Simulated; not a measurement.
## CSO under changes of volume

One of the cells (26.051 Å³/atom); the others are scaled copies at fixed shape and fractional positions:

```
S O C
1.0
     2.60072   -3.62786    0.00000
     2.60072    3.62786    0.00000
    -0.93099    0.00000    4.14162
S O C
1 1 1
Direct
  0.31168 0.31168 0.99850
  0.78374 0.78374 0.43643
  0.58039 0.58039 0.24835
```

The cell comes from a database or a generator and needn't be the stable form of this composition.

* Program: an electronic-structure code
* Functional: PBE
* Potentials or basis: built-in PAW
* Cutoff: 420 eV (not typed: the program's choice for these potentials)
* k mesh: 7 × 7 × 7
* Occupations: fermi-dirac, width 0.05 eV
* Spin: no spin polarisation

```csv
volume (Å³/atom),energy over the lowest point (meV/atom),pressure (GPa),gap on the mesh (eV),largest force (eV/Å)
24.488,20.82,4.4,5.06,2.091
25.009,9.13,2.8,5.02,1.445
25.530,2.36,1.4,4.97,0.844
26.051,0.00,0.1,4.92,0.988
26.572,1.71,-1.1,4.87,1.430
27.093,7.05,-2.2,4.82,2.109
27.614,?,?,?,?
```

What does the run at 27.614 Å³/atom give?

Energy over the lowest point 15.73 meV/atom; pressure -3.1 GPa; gap on the mesh 4.77 eV; largest force 2.745 eV/Å.

Worked out: A Birch-Murnaghan fit of order 3 (a polynomial in V^(-2/3)) to the other rows has its minimum at 26.08 Å³/atom with B0 = V·E''(V) = 62 GPa and B' = 3.9 at fixed shape and positions, which overstates the stiffness. It gives 15.72 meV/atom at 27.614 Å³/atom, against the run's 15.73, and -dE/dV = -3.1 GPa, against -3.1. A straight line through the other rows of the gap, of slope -2.4 eV per unit of ln V, extrapolates to 4.78 eV, against the run's 4.77.

Energies are extrapolated to zero smearing.

Caveats: odd divisions of the mesh miss points on the zone boundary, where band edges often lie, so the gap on the mesh can be too wide; forces of over 1 eV/Å show positions far from the minimum, so gaps and moduli don't describe the material at rest (some runs).

A mesh can miss the band edges.

Run times: 7 timed runs behind this (PBE single point; inputs of 3 atoms) took 7.4 to 11 s of wall time each (median 9.2 s), on one thread of Intel Xeon at 2.3 GHz. Launch command: `dft run input.yaml --threads 1 --pin off --max-ram 3584MiB --backend cpu --events-out ev --progress --plain --runs-dir out`. The hosts were shared, and the program was a development build.
